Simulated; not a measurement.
TiBr$_{2}$: one input, then a changed one

The cell is COD entry 1535971, as deposited and not checked against the literature; nothing was relaxed. Its inner coordinates are ideal values, not refined ones.

First run: DFT, PBE, all-electron PAW with datasets made for the crystal, scalar-relativistic.

Command: `dft run input.yaml --threads 1 --pin off --max-ram 4096MiB --backend cpu --events-out ev --progress --plain --runs-dir out` The run took 31 s on 1 thread of Arm Neoverse V2, on a shared host, peak memory 0.77 GiB.

```yaml
crystal:
  lattice:
    - [3.6290016496, 0.0, 0.0]
    - [-1.8145008248, 3.142807619, 0.0]
    - [0.0, 0.0, 6.492]
  atoms:
    - { symbol: Ti, position: [0.0, 0.0, 0.0] }
    - { symbol: Br, position: [0.3333333333, 0.6666666667, 0.25] }
    - { symbol: Br, position: [0.6666666667, 0.3333333333, 0.75] }
kpoints:
  mp_grid: { grid: [12, 12, 6] }
  band_path:
    path:
      - [0.0, 0.0, 0.0]
      - [0.5, 0.0, 0.0]
      - [0.3333333333, 0.3333333333, 0.0]
      - [0.0, 0.0, 0.0]
      - [0.0, 0.0, 0.5]
      - [0.5, 0.0, 0.5]
      - [0.3333333333, 0.3333333333, 0.5]
      - [0.0, 0.0, 0.5]
      - [0.5, 0.0, 0.5]
    npoints: 8
scf:
  occupations: { method: fermi_dirac, width: 0.05 }
hamiltonian:
  xc: pbe
  pseudopotentials: { kind: all_electron, datasets: crystal }
output:
  forces: true
  stress: true
  eigenvalues: true
  efg: { contact_densities: true }
```

Result: converged; pressure -0.97 GPa; largest force 0.115 eV/Å; no gap on the k mesh; 10 SCF iterations.

A second input differs as follows:

```diff
@@ -1,7 +1,7 @@
 crystal:
   lattice:
-    - [3.6290016496, 0.0, 0.0]
-    - [-1.8145008248, 3.142807619, 0.0]
-    - [0.0, 0.0, 6.492]
+    - [6.85781913, 0.0, 0.0]
+    - [-3.42890957, 5.93904558, 0.0]
+    - [0.0, 0.0, 12.26810184]
   atoms:
     - { symbol: Ti, position: [0.0, 0.0, 0.0] }
@@ -24,4 +24,5 @@
 scf:
   occupations: { method: fermi_dirac, width: 0.05 }
+  max_iter: 80
 hamiltonian:
   xc: pbe
```

**Question.** What is wrong with it, and what does the program do?

**Answer.** The fault is a lattice typed in bohr. The run converged; pressure -0.98 GPa; largest force 0.688 eV/Å; gap on the k mesh 0.06 eV; 59 SCF iterations. The numbers describe a strongly squeezed or stretched cell, not the crystal at ambient pressure. The log ends:
```
--- Band table (eV; the first three rows and the last of 100) ---
  k-point 0: bands = ["-16.2515", "-16.2512", "-4.5144", "-4.2660", "-4.2528", "-4.2528", "-4.2132", "-4.2132", "-4.0331", "-3.9705", "-3.9705", "-3.8321", "-3.8321", "-3.7046", "-0.3773"]
  k-point 1: bands = ["-16.2515", "-16.2512", "-4.5132", "-4.2683", "-4.2526", "-4.2526", "-4.2134", "-4.2134", "-4.0330", "-3.9705", "-3.9705", "-3.8321", "-3.8321", "-3.7032", "-0.3831"]
  k-point 2: bands = ["-16.2514", "-16.2513", "-4.5108", "-4.2730", "-4.2522", "-4.2522", "-4.2139", "-4.2139", "-4.0328", "-3.9704", "-3.9704", "-3.8320", "-3.8320", "-3.7004", "-0.3946"]
  k-point 99: bands = ["-16.2509", "-16.2509", "-4.3749", "-4.3039", "-4.3039", "-4.2647", "-4.2647", "-4.2532", "-4.0353", "-3.9731", "-3.9731", "-3.8233", "-3.8233", "-3.5864", "-0.6434"]
  guard bands above this table: 0 of the run's 15 bands, where the rule asks 2: the bands that hold charge and the lowest empty level above them stay in the table. A level can be missing at the table's top as with no guard band: raise scf.n_extra_bands
```
